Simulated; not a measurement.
# LaGaO3: a short molecular-dynamics run

What does LaGaO3 do over 30 steps of 1 fs at constant energy, with velocities drawn for 600 K? The cell is a database structure of 10 atoms, taken as it stands, without a relaxation.

All numbers below are computed with an electronic-structure code (DFT PBE, plane waves, PAW, scalar-relativistic, no spin polarisation).

## 1. The starting structure

The cell holds 10 atoms (Ga2La2O6): a = 5.523 Å, b = 5.523 Å, c = 5.523 Å, α = 60.47°, β = 60.47°, γ = 60.47°.

Structure file:

```
Ga O La
1.0
     2.78134    1.60581    4.49358
    -2.78134    1.60581    4.49358
     0.00000   -3.21162    4.49359
Ga O La
2 6 2
Direct
  0.00000 0.00000 0.00000
  0.50000 0.50000 0.50000
  0.80480 0.69520 0.25000
  0.25000 0.80480 0.69520
  0.69520 0.25000 0.80480
  0.19520 0.30480 0.75000
  0.75000 0.19520 0.30480
  0.30480 0.75000 0.19520
  0.25000 0.25000 0.25000
  0.75000 0.75000 0.75000
```

## 2. Molecular dynamics

input.yaml reads:

```yaml
crystal:
  lattice:
    - [2.7813431, 1.60581085, 4.4935834]
    - [-2.7813431, 1.60581085, 4.4935834]
    - [0.0, -3.21161671, 4.49358519]
  atoms:
    - { symbol: Ga, position: [0.0, 0.0, 0.0] }
    - { symbol: Ga, position: [0.5, 0.5, 0.5] }
    - { symbol: O, position: [0.8048, 0.6952, 0.25] }
    - { symbol: O, position: [0.25, 0.8048, 0.6952] }
    - { symbol: O, position: [0.6952, 0.25, 0.8048] }
    - { symbol: O, position: [0.1952, 0.3048, 0.75] }
    - { symbol: O, position: [0.75, 0.1952, 0.3048] }
    - { symbol: O, position: [0.3048, 0.75, 0.1952] }
    - { symbol: La, position: [0.25, 0.25, 0.25] }
    - { symbol: La, position: [0.75, 0.75, 0.75] }
kpoints:
  mp_grid: { grid: [3, 3, 3] }
magnetization:
  spin_polarized: false
scf:
  occupations: { method: fermi_dirac, width: 0.1 }
hamiltonian:
  pseudopotentials: { kind: paw }
  xc: pbe
basis:
  ecutwfc: 420
md:
  timestep: 1.0
  n_steps: 30
  ensemble: nve
  temperature: 600.0
  initial_velocities: maxwell_boltzmann
  seed: 447390
```

The run is started by

```
$ dft run input.yaml --threads 2 --pin off --max-ram 2560MiB --backend cpu --events-out ev --progress --plain --runs-dir out
```

Output:

```text
Warning: md: disabling space-group detection — thermal motion breaks the input geometry's symmetry, so no spatial operation reduces the k-mesh or symmetrises the density; time reversal is kept, so that k and −k are solved as one point where they differ and the mesh holds both, and exact exchange and, on two spinor components, a DFT+U term hold to it where the run has them: on two components no moment then forms, and a state that bears one, which a typed moment (crystal.atoms[].spin; refused beside efield: under a hybrid functional) reaches, can lie lower, under hf by electronvolts; crystal.symmetry.detect: false (a key that needs symmetry detection or time reversal refuses this as the deck is read) with time_reversal: false beside it drops time reversal too
Warning: RAYON_NUM_THREADS=2 ignored (pool sized by the plan → 2); use --threads N
Engine: dft, x86_64-unknown-linux-gnu
Pseudopotentials: kind: paw
Pseudopotential: Ga, paw, valence charge 13, recommended cutoff 420 eV (normal), Ga.paw
Pseudopotential: O, paw, valence charge 6, recommended cutoff 420 eV (normal), O.paw
Pseudopotential: La, paw, valence charge 11, recommended cutoff 420 eV (normal), La.paw
Functional definition: PBE
  parameter kappa = 0.804
  parameter beta = 0.06672455060314922
  exchange = pbe_x(kappa = kappa, mu = beta*pi^2/3)
  correlation = pbe_c(beta = beta)
Crystal: 10 atoms, lattice volume = 120.418 Å³
Basis set: ecut = 420 eV, 2379 PW (Γ), exchange–correlation on 80×80×80 points (8 copies of the dense FFT grid, shifted against one another)
Bands: 52, of which v1, the nominal top of the filled ones, is band 42 counted from 1 (41 counted from 0)
Symmetry: 1 space group operations
k-points: 14 of 27 (time reversal used)
Non-local potential: Ga, projectors of the file, l = 0: 2, l = 1: 2, l = 2: 3, l = 3: 1
Non-local potential: O, projectors of the file, l = 0: 2, l = 1: 2, l = 2: 1
Non-local potential: La, projectors of the file, l = 0: 3, l = 1: 2, l = 2: 2, l = 3: 3
PAW form: soft (Blöchl's): semilocal exchange-correlation on the pseudo side does not see the compensation charge
PAW one-centre angular grid: Ga, 590 points (default); XC on 64 Gauss nodes
PAW one-centre angular grid: O, 110 points (default); XC on 64 Gauss nodes
PAW one-centre angular grid: La, 590 points (default); XC on 64 Gauss nodes
Initial density: superposition of atomic densities (neutral atoms: chi_scale 0, normalization atom), corrected by the library's trained network
Initial wavefunctions: pseudopotential atomic-orbital guess
Functional: x = pbe(κ = 0.804, μ = 0.2195149727645171), c = pbe(β = 0.06672455060314922)
SCF iter   1: F=—  HF=-23482.383252 eV  |F-HF|=—  |Δ(HF+E_count)|=         —  Δρ=2.50e-3  dr2=3.32e-3  ethr=1.77e-3  ⟨swp⟩=4.0  Hψ=2696  notcnv=0
preconditioner: auto → Resta (q_TF=auto, 2.569 Å⁻¹)  ε∞=5.8  [insulator: Δε(μ)=3.499 eV  Ē_g=14.177 eV  σ=0.100 eV  W_gap=1.00  n_scr=26 (ndim 8)  ℏωp=31.0 eV  f_vac=0.000  D(μ)=0.00/eV (n_scr^D=0)  ε∞_Penn≈5.8]
SCF iter   2: F=—  HF=-23482.384350 eV  |F-HF|=—  |Δ(HF+E_count)|=   1.10e-3  Δρ=1.22e-3  dr2=4.09e-4  ethr=3.95e-6  ⟨swp⟩=2.0  Hψ=1403  notcnv=0
SCF iter   3: F=—  HF=-23482.384983 eV  |F-HF|=—  |Δ(HF+E_count)|=   6.33e-4  Δρ=5.31e-4  dr2=1.07e-4  ethr=4.87e-7  ⟨swp⟩=2.5  Hψ=1268  notcnv=0
SCF iter   4: F=—  HF=-23482.385141 eV  |F-HF|=—  |Δ(HF+E_count)|=   1.59e-4  Δρ=6.02e-5  dr2=1.95e-6  ethr=1.27e-7  ⟨swp⟩=2.0  Hψ=1209  notcnv=0
SCF iter   5: F=—  HF=-23482.385122 eV  |F-HF|=—  |Δ(HF+E_count)|=   1.91e-5  Δρ=2.42e-5  dr2=3.72e-7  ethr=2.33e-9  ⟨swp⟩=2.0  Hψ=1300  notcnv=0
SCF iter   6: F=—  HF=-23482.385122 eV  |F-HF|=—  |Δ(HF+E_count)|=   4.98e-8  Δρ=6.25e-6  dr2=2.80e-8  ethr=4.42e-10  ⟨swp⟩=2.0  Hψ=1250  notcnv=0
SCF iter   7: F=-23482.385122 eV  HF=-23482.385122 eV  |F-HF|=6.55e-10  |Δ(HF+E_count)|=   3.19e-8  Δρ=1.10e-6  dr2=1.02e-9  ethr=1.19e-11  ⟨swp⟩=4.0  Hψ=2545  notcnv=0
SCF 1 converged in 7 iterations: F = -23482.385122 eV  dr2 = 1.02e-9
md step     0: t =     0.00 fs  T =   600.0 K  F+E_penalty+E_count = -23482.38512241 eV  E_kin = 0.698004 eV  conserved = -23481.68711841 eV  (7 SCF iters)
[... 12 lines left out ...]
md step     1: t =     1.00 fs  T =   600.2 K  F+E_penalty+E_count = -23482.38528233 eV  E_kin = 0.698180 eV  conserved = -23481.68710186 eV  (7 SCF iters)
[... 10 lines left out ...]
md step     2: t =     2.00 fs  T =   595.2 K  F+E_penalty+E_count = -23482.37954755 eV  E_kin = 0.692476 eV  conserved = -23481.68707201 eV  (7 SCF iters)
[... 1 line left out ...]
md step     3: t =     3.00 fs  T =   585.7 K  F+E_penalty+E_count = -23482.36834777 eV  E_kin = 0.681317 eV  conserved = -23481.68703104 eV  (7 SCF iters)
md step     4: t =     4.00 fs  T =   571.9 K  F+E_penalty+E_count = -23482.35229720 eV  E_kin = 0.665316 eV  conserved = -23481.68698092 eV  (7 SCF iters)
md step     5: t =     5.00 fs  T =   554.6 K  F+E_penalty+E_count = -23482.33216268 eV  E_kin = 0.645238 eV  conserved = -23481.68692419 eV  (3 SCF iters)
md step     6: t =     6.00 fs  T =   534.6 K  F+E_penalty+E_count = -23482.30882786 eV  E_kin = 0.621964 eV  conserved = -23481.68686351 eV  (3 SCF iters)
md step     7: t =     7.00 fs  T =   512.7 K  F+E_penalty+E_count = -23482.28325377 eV  E_kin = 0.596453 eV  conserved = -23481.68680111 eV  (3 SCF iters)
md step     8: t =     8.00 fs  T =   489.7 K  F+E_penalty+E_count = -23482.25643677 eV  E_kin = 0.569697 eV  conserved = -23481.68673941 eV  (2 SCF iters)
md step     9: t =     9.00 fs  T =   466.5 K  F+E_penalty+E_count = -23482.22936511 eV  E_kin = 0.542684 eV  conserved = -23481.68668100 eV  (3 SCF iters)
md step    10: t =    10.00 fs  T =   443.8 K  F+E_penalty+E_count = -23482.20297562 eV  E_kin = 0.516347 eV  conserved = -23481.68662817 eV  (7 SCF iters)
md step    11: t =    11.00 fs  T =   422.5 K  F+E_penalty+E_count = -23482.17811308 eV  E_kin = 0.491530 eV  conserved = -23481.68658354 eV  (3 SCF iters)
md step    12: t =    12.00 fs  T =   403.1 K  F+E_penalty+E_count = -23482.15549422 eV  E_kin = 0.468945 eV  conserved = -23481.68654934 eV  (3 SCF iters)
md step    13: t =    13.00 fs  T =   386.1 K  F+E_penalty+E_count = -23482.13567893 eV  E_kin = 0.449153 eV  conserved = -23481.68652639 eV  (2 SCF iters)
md step    14: t =    14.00 fs  T =   371.8 K  F+E_penalty+E_count = -23482.11905058 eV  E_kin = 0.432535 eV  conserved = -23481.68651515 eV  (3 SCF iters)
md step    15: t =    15.00 fs  T =   360.4 K  F+E_penalty+E_count = -23482.10580682 eV  E_kin = 0.419291 eV  conserved = -23481.68651563 eV  (2 SCF iters)
md step    16: t =    16.00 fs  T =   351.9 K  F+E_penalty+E_count = -23482.09596141 eV  E_kin = 0.409434 eV  conserved = -23481.68652696 eV  (3 SCF iters)
md step    17: t =    17.00 fs  T =   346.3 K  F+E_penalty+E_count = -23482.08935656 eV  E_kin = 0.402809 eV  conserved = -23481.68654757 eV  (2 SCF iters)
md step    18: t =    18.00 fs  T =   343.1 K  F+E_penalty+E_count = -23482.08568474 eV  E_kin = 0.399109 eV  conserved = -23481.68657569 eV  (3 SCF iters)
md step    19: t =    19.00 fs  T =   342.0 K  F+E_penalty+E_count = -23482.08451777 eV  E_kin = 0.397908 eV  conserved = -23481.68660930 eV  (2 SCF iters)
md step    20: t =    20.00 fs  T =   342.7 K  F+E_penalty+E_count = -23482.08534071 eV  E_kin = 0.398695 eV  conserved = -23481.68664567 eV  (7 SCF iters)
md step    21: t =    21.00 fs  T =   344.6 K  F+E_penalty+E_count = -23482.08758784 eV  E_kin = 0.400905 eV  conserved = -23481.68668241 eV  (3 SCF iters)
md step    22: t =    22.00 fs  T =   347.2 K  F+E_penalty+E_count = -23482.09067814 eV  E_kin = 0.403960 eV  conserved = -23481.68671791 eV  (3 SCF iters)
md step    23: t =    23.00 fs  T =   350.1 K  F+E_penalty+E_count = -23482.09404815 eV  E_kin = 0.407298 eV  conserved = -23481.68675048 eV  (3 SCF iters)
md step    24: t =    24.00 fs  T =   352.8 K  F+E_penalty+E_count = -23482.09717990 eV  E_kin = 0.410401 eV  conserved = -23481.68677850 eV  (2 SCF iters)
md step    25: t =    25.00 fs  T =   354.9 K  F+E_penalty+E_count = -23482.09962347 eV  E_kin = 0.412822 eV  conserved = -23481.68680097 eV  (3 SCF iters)
md step    26: t =    26.00 fs  T =   356.0 K  F+E_penalty+E_count = -23482.10101300 eV  E_kin = 0.414196 eV  conserved = -23481.68681730 eV  (2 SCF iters)
md step    27: t =    27.00 fs  T =   356.1 K  F+E_penalty+E_count = -23482.10107651 eV  E_kin = 0.414249 eV  conserved = -23481.68682740 eV  (3 SCF iters)
md step    28: t =    28.00 fs  T =   354.8 K  F+E_penalty+E_count = -23482.09963968 eV  E_kin = 0.412808 eV  conserved = -23481.68683156 eV  (2 SCF iters)
md step    29: t =    29.00 fs  T =   352.3 K  F+E_penalty+E_count = -23482.09662449 eV  E_kin = 0.409794 eV  conserved = -23481.68683008 eV  (3 SCF iters)
[... 10 lines left out ...]
md step    30: t =    30.00 fs  T =   348.3 K  F+E_penalty+E_count = -23482.09204364 eV  E_kin = 0.405220 eV  conserved = -23481.68682336 eV  (7 SCF iters)
SCF converged after 7 iterations
Free energy (F): -23482.092044 eV
Harris-Foulkes:  -23482.092044 eV  (|F-HF|=4.01e-9)
Internal energy: -23482.092044 eV  (E = F + TS)
E sigma→0 (E₀):  -23482.092044 eV
Entropy (-TS):   -0.000000 eV (-0.000 meV/atom)
Fermi energy:    12.662663 eV
--- Per-component energies (eV) ---
  E_band       = 101.198502
  E_kinetic    = 1676.511603
  E_local      = -5967.708750  (includes V_loc(G=0)·N_el)
  E_nonlocal   = 1348.560237
  E_hartree    = 2612.684949
  E_xc         = -861.090362
  E_vxc        = -979.330253  (∫ρ·V_xc dr)
  E_paw        = -15781.924616  (= ΣΔE_a)
  E_vpaw       = -1202.218655  (= ΣTr[D̂ρ^β])
  E_aug_tail   = 0.014366  (compensation charges beyond the density's cutoff)
  E_ewald      = -6509.139469
  E_smearing   = -0.000000  (= −TS)
  E_closure    = 0.000000  (closes the sum)
  Σ components = -23482.092044   (vs F -23482.092044, Δ=0.00e0)
--- Forces (eV/Å), atoms counted from 1 ---
  atom   1  Ga    -0.40655004     0.63523720    -0.67617167
  atom   2  Ga    -0.66804433    -1.28546624     0.82274329
  atom   3  O     -0.15446911     0.18112226     0.16177081
  atom   4  O      0.08065514     0.35612873    -0.15544671
  atom   5  O      0.42657720     1.43816258    -0.07713038
  atom   6  O      0.54210602    -0.34363398    -0.05959211
  atom   7  O     -0.04154835     0.22983731     0.07314986
  atom   8  O      0.18092638    -0.23386073     0.30577108
  atom   9  La    -0.23300484    -1.31438227    -0.43625109
  atom  10  La     0.27333817     0.33687159     0.04115647
  max |Σ_I F_I| component: 1.65e-5 eV/Å
--- MD trajectory: 30 steps, t = 0.0 → 30.0 fs ---
  final state: T = 348.3 K   F+E_penalty+E_count = -23482.09204364 eV   E_kin = 0.405220 eV
  conserved energy: peak-to-peak 6.033e-4 eV (6.033e-5 eV/atom) over 30.0 fs
```

Run time: 50 s. Hardware: 2 threads of AMD EPYC 9R14 (Zen 4), shared host; peak memory 0.53 GiB.

## 3. What the atoms did

The trajectory, every 2 steps (energies from step 0); msd is the mean square displacement from the start, the centre of mass held:

```
time (fs)  T (K)  potential energy change (meV/atom)  total energy change (meV/atom)  msd O (Å²)  msd Ga (Å²)  msd La (Å²)
      0.0    600                                 0.0                            0.00       0.000        0.000        0.000
      2.0    595                                 0.6                            0.00       0.000        0.000        0.000
      4.0    572                                 3.3                            0.01       0.001        0.000        0.000
      6.0    535                                 7.6                            0.03       0.003        0.001        0.000
      8.0    490                                12.9                            0.04       0.006        0.001        0.001
     10.0    444                                18.2                            0.05       0.008        0.001        0.001
     12.0    403                                23.0                            0.06       0.011        0.002        0.001
     14.0    372                                26.6                            0.06       0.014        0.002        0.002
     16.0    352                                28.9                            0.06       0.017        0.003        0.002
     18.0    343                                29.9                            0.05       0.021        0.004        0.002
     20.0    343                                30.0                            0.05       0.024        0.004        0.003
     22.0    347                                29.4                            0.04       0.027        0.005        0.004
     24.0    353                                28.8                            0.03       0.030        0.005        0.004
     26.0    356                                28.4                            0.03       0.033        0.005        0.005
     28.0    355                                28.5                            0.03       0.037        0.006        0.005
     30.0    348                                29.3                            0.03       0.040        0.006        0.006
```

time (fs), T (K) and a bar:
```
      0.0        600 ##############################
      1.0        600 ##############################
      3.0        586 ############################
      4.0        572 ###########################
      5.0        555 #########################
      7.0        513 ####################
      8.0        490 #################
      9.0        466 ##############
     10.0        444 ############
     12.0        403 #######
     13.0        386 #####
     14.0        372 ###
     16.0        352 #
     17.0        346 
     18.0        343 
     20.0        343 
     21.0        345 
     22.0        347 #
     23.0        350 #
     25.0        355 #
     26.0        356 ##
     27.0        356 ##
     29.0        352 #
     30.0        348 #
```

## 4. Positions and forces

Extended XYZ, with forces in eV/Å:

```xyz
10
Lattice="2.781 1.606 4.494 -2.781 1.606 4.494 0.000 -3.212 4.494" Properties=species:S:1:pos:R:3:forces:R:3 pbc="T T T" time_fs=4.0 T=572 dE=0.0328
Ga    0.003   -0.006    0.002    0.070   -0.079    0.097
Ga    0.005    0.016    6.728   -0.021   -0.526    0.315
O     0.311    1.586    7.850    0.392    0.041    0.290
O    -1.549   -0.560    7.884    0.234    0.384   -0.199
O     1.270   -1.128    7.866   -0.650    0.206   -0.509
O    -0.334   -1.596    5.595   -0.134    0.070    0.182
O     1.525    0.538    5.603    0.346   -0.344    0.034
O    -1.225    1.066    5.639   -0.291    0.346   -0.237
La    0.004    0.010    3.379    0.011   -0.127   -0.017
La   -0.008   -0.004   10.108    0.044    0.029    0.045
10
Lattice="2.781 1.606 4.494 -2.781 1.606 4.494 0.000 -3.212 4.494" Properties=species:S:1:pos:R:3:forces:R:3 pbc="T T T" time_fs=8.0 T=490 dE=0.1287
Ga    0.006   -0.012    0.003    0.129   -0.126    0.202
Ga    0.010    0.031    6.715   -0.086   -0.969    0.526
O     0.320    1.567    7.838    0.483    0.101    0.551
O    -1.554   -0.578    7.902    0.513    0.500   -0.348
O     1.295   -1.188    7.864   -0.985    0.587   -0.881
O    -0.364   -1.586    5.575    0.008    0.094    0.305
O     1.510    0.535    5.589    0.529   -0.414    0.052
O    -1.214    1.069    5.659   -0.669    0.441   -0.443
La    0.007    0.019    3.388   -0.002   -0.279   -0.047
La   -0.015   -0.007   10.105    0.079    0.065    0.082
10
Lattice="2.781 1.606 4.494 -2.781 1.606 4.494 0.000 -3.212 4.494" Properties=species:S:1:pos:R:3:forces:R:3 pbc="T T T" time_fs=11.0 T=423 dE=0.2070
Ga    0.009   -0.017    0.005    0.140   -0.118    0.242
Ga    0.014    0.040    6.707   -0.157   -1.231    0.632
O     0.331    1.553    7.833    0.522    0.152    0.702
O    -1.554   -0.588    7.914    0.639    0.558   -0.416
O     1.308   -1.229    7.857   -1.080    0.828   -1.040
O    -0.386   -1.578    5.562    0.108    0.074    0.345
O     1.502    0.529    5.578    0.627   -0.432    0.056
O    -1.210    1.073    5.671   -0.870    0.482   -0.543
La    0.010    0.026    3.395   -0.029   -0.413   -0.079
La   -0.021   -0.010   10.104    0.101    0.098    0.102
10
Lattice="2.781 1.606 4.494 -2.781 1.606 4.494 0.000 -3.212 4.494" Properties=species:S:1:pos:R:3:forces:R:3 pbc="T T T" time_fs=15.0 T=360 dE=0.2793
Ga    0.013   -0.023    0.008    0.088   -0.036    0.198
Ga    0.019    0.051    6.697   -0.282   -1.463    0.717
O     0.349    1.536    7.832    0.515    0.209    0.807
O    -1.548   -0.597    7.926    0.685    0.590   -0.446
O     1.316   -1.277    7.838   -0.975    1.098   -1.072
O    -0.415   -1.567    5.547    0.232    0.006    0.329
O     1.497    0.518    5.565    0.675   -0.398    0.055
O    -1.212    1.083    5.682   -0.972    0.464   -0.564
La    0.014    0.034    3.403   -0.090   -0.620   -0.138
La   -0.028   -0.013   10.101    0.124    0.151    0.115
10
Lattice="2.781 1.606 4.494 -2.781 1.606 4.494 0.000 -3.212 4.494" Properties=species:S:1:pos:R:3:forces:R:3 pbc="T T T" time_fs=19.0 T=342 dE=0.3006
Ga    0.017   -0.030    0.011   -0.028    0.115    0.033
Ga    0.023    0.058    6.689   -0.429   -1.548    0.757
O     0.372    1.521    7.839    0.426    0.233    0.779
O    -1.536   -0.600    7.933    0.606    0.571   -0.412
O     1.315   -1.314    7.810   -0.651    1.312   -0.922
O    -0.442   -1.555    5.535    0.342   -0.092    0.252
O     1.498    0.504    5.553    0.612   -0.300    0.056
O    -1.224    1.098    5.689   -0.858    0.348   -0.444
La    0.017    0.042    3.412   -0.168   -0.850   -0.212
La   -0.035   -0.017   10.099    0.149    0.210    0.113
10
Lattice="2.781 1.606 4.494 -2.781 1.606 4.494 0.000 -3.212 4.494" Properties=species:S:1:pos:R:3:forces:R:3 pbc="T T T" time_fs=22.0 T=347 dE=0.2944
Ga    0.020   -0.034    0.013   -0.135    0.256   -0.148
Ga    0.025    0.061    6.684   -0.535   -1.527    0.775
O     0.392    1.511    7.849    0.307    0.227    0.672
O    -1.524   -0.599    7.936    0.489    0.530   -0.358
O     1.310   -1.334    7.782   -0.331    1.430   -0.727
O    -0.460   -1.547    5.528    0.413   -0.171    0.171
O     1.503    0.491    5.543    0.490   -0.187    0.061
O    -1.238    1.111    5.690   -0.646    0.208   -0.275
La    0.020    0.048    3.418   -0.222   -1.020   -0.272
La   -0.041   -0.019   10.098    0.171    0.254    0.101
10
Lattice="2.781 1.606 4.494 -2.781 1.606 4.494 0.000 -3.212 4.494" Properties=species:S:1:pos:R:3:forces:R:3 pbc="T T T" time_fs=26.0 T=356 dE=0.2841
Ga    0.024   -0.040    0.016   -0.278    0.453   -0.419
Ga    0.028    0.063    6.678   -0.637   -1.425    0.798
O     0.421    1.499    7.868    0.092    0.201    0.442
O    -1.503   -0.593    7.938    0.291    0.452   -0.263
O     1.301   -1.348    7.740    0.093    1.501   -0.413
O    -0.481   -1.538    5.520    0.490   -0.267    0.052
O     1.513    0.472    5.532    0.250    0.005    0.072
O    -1.261    1.131    5.691   -0.254   -0.015    0.011
La    0.023    0.054    3.426   -0.260   -1.209   -0.355
La   -0.048   -0.022   10.096    0.213    0.304    0.076
10
Lattice="2.781 1.606 4.494 -2.781 1.606 4.494 0.000 -3.212 4.494" Properties=species:S:1:pos:R:3:forces:R:3 pbc="T T T" time_fs=30.0 T=348 dE=0.2931
Ga    0.027   -0.045    0.018   -0.407    0.635   -0.676
Ga    0.029    0.061    6.675   -0.668   -1.285    0.823
O     0.451    1.490    7.891   -0.154    0.181    0.162
O    -1.479   -0.583    7.936    0.081    0.356   -0.155
O     1.293   -1.348    7.694    0.427    1.438   -0.077
O    -0.497   -1.531    5.512    0.542   -0.344   -0.060
O     1.525    0.454    5.521   -0.042    0.230    0.073
O    -1.287    1.150    5.691    0.181   -0.234    0.306
La    0.026    0.059    3.434   -0.233   -1.314   -0.436
La   -0.054   -0.024   10.094    0.273    0.337    0.041
```

## 5. Results

```
                             quantity                           value
                               length                30 steps of 1 fs
     temperature, first and last step                   600 and 348 K
             temperature, second half   mean 350 K, from 342 to 360 K
        potential energy, second half     +29 meV/atom from the start
   largest change of the total energy                   0.06 meV/atom
mean square displacement, second half  O 0.028, Ga 0.005, La 0.004 Å²
```

The temperature starts at 600 K and averages 350 K in the second half, where it ranges from 342 to 360 K. The total energy strays from its start by at most 0.06 meV/atom, 0.1 % of the mean kinetic energy, which is good for a step of 1 fs. The farthest move is 0.33 Å, against a mean nearest distance of 2.0 Å at the start: no atom has changed site so far. 30 fs on 10 atoms is far too short and small for converged averages. The k-mesh is coarse for this cell.
